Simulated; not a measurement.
MgO with Se replacing O — gradients around a point defect

Defect: Se replacing O, neutral cell, 54 atoms; a supercell of MgO (rock salt type, Fm-3m) built from a refined structure from the COD, with the ions relaxed around the defect (PBE).

Space group Fm-3m (No. 225); a = 12.6510 Å.

| site | Wyckoff | site symmetry | x | y | z |
| --- | --- | --- | --- | --- | --- |
| Mg1 | 32f | .3m | 0.3335 | 0.8335 | 0.8335 |
| Mg2 | 24e | 4m.m | 0.5000 | 0.0000 | 0.8173 |
| Mg6 | 48h | m.m2 | 0.8325 | 0.1675 | 0.0000 |
| Mg27 | 4a | m-3m | 0.0000 | 0.5000 | 0.5000 |
| Se | 4b | m-3m | 0.5000 | 0.0000 | 0.0000 |
| O29 | 48i | m.m2 | 0.6695 | 0.1695 | 0.0000 |
| O32 | 32f | .3m | 0.8337 | 0.1663 | 0.1663 |
| O42 | 24e | 4m.m | 0.0000 | 0.5000 | 0.3368 |

One atom of each set is listed; the run and its k-mesh use a cell of 54 atoms with edges of 8.95, 8.95, 8.95 Å.

The numbers come from a DFT calculation (PBE, plane waves and PAW, scalar-relativistic, 420 eV cutoff, Γ-centred 3×3×3 k-points, Fermi–Dirac smearing 0.01 eV).

Conventions: |V_zz| ≥ |V_yy| ≥ |V_xx|, η = (V_xx − V_yy)/V_zz, C_Q = eQV_zz/h.

Moments used: Q(25Mg) = 199.4 mb; Q(17O) = -25.58 mb. A dash for C_Q marks nuclei without such a moment.

**Question.** List the sites by distance from the defect with their parameters.

**Answer.** The run is not spin-polarised.

| site | atoms alike | distance (Å) | V_zz (10²¹ V/m²) | η | C_Q (MHz) |
| --- | --- | --- | --- | --- | --- |
| Se | 1 | 0.00 | 0.00 | – | – |
| Mg2 | 6 | 2.31 | -2.03 | 0.00 | -9.78 |
| O29 | 12 | 3.03 | -2.04 | 0.57 | 1.26 |
| Mg1 | 8 | 3.65 | 0.13 | 0.00 | 0.648 |
| O42 | 6 | 4.26 | -0.61 | 0.00 | 0.378 |
| Mg6 | 12 | 4.71 | -0.26 | 0.42 | -1.27 |
| O32 | 8 | 5.16 | 0.22 | 0.00 | -0.134 |
| Mg27 | 1 | 6.33 | 0.00 | – | 0 |

In the pure host every site is cubic and has no gradient, so all of these come from the defect and its images.

The impurity has 6 Mg at 2.31 Å.

The defect repeats with the cell of 54 atoms, so it feels its images. Mg6, O32 and Mg27 lie about as near to a second image as to the first, so V_zz and η there (zeros too) aren't those beside a lone defect. The relaxation keeps the site symmetry m-3m of the start, so the impurity can't leave its site; a start off the site could end lower. The cell keeps the host's lattice, and with the defect in it the PBE pressure is 11 GPa.

Run time: the run behind this (54 atoms in its input) took 2.3 min of wall time on one thread of Intel Xeon Platinum 8488C (Sapphire Rapids), with a peak memory of 1.4 GiB. Launch command: `dft run input.yaml --threads 1 --pin off --max-ram 3072MiB --backend cpu --events-out ev --progress --plain --runs-dir out`. The machine was shared, and the program was a development build.
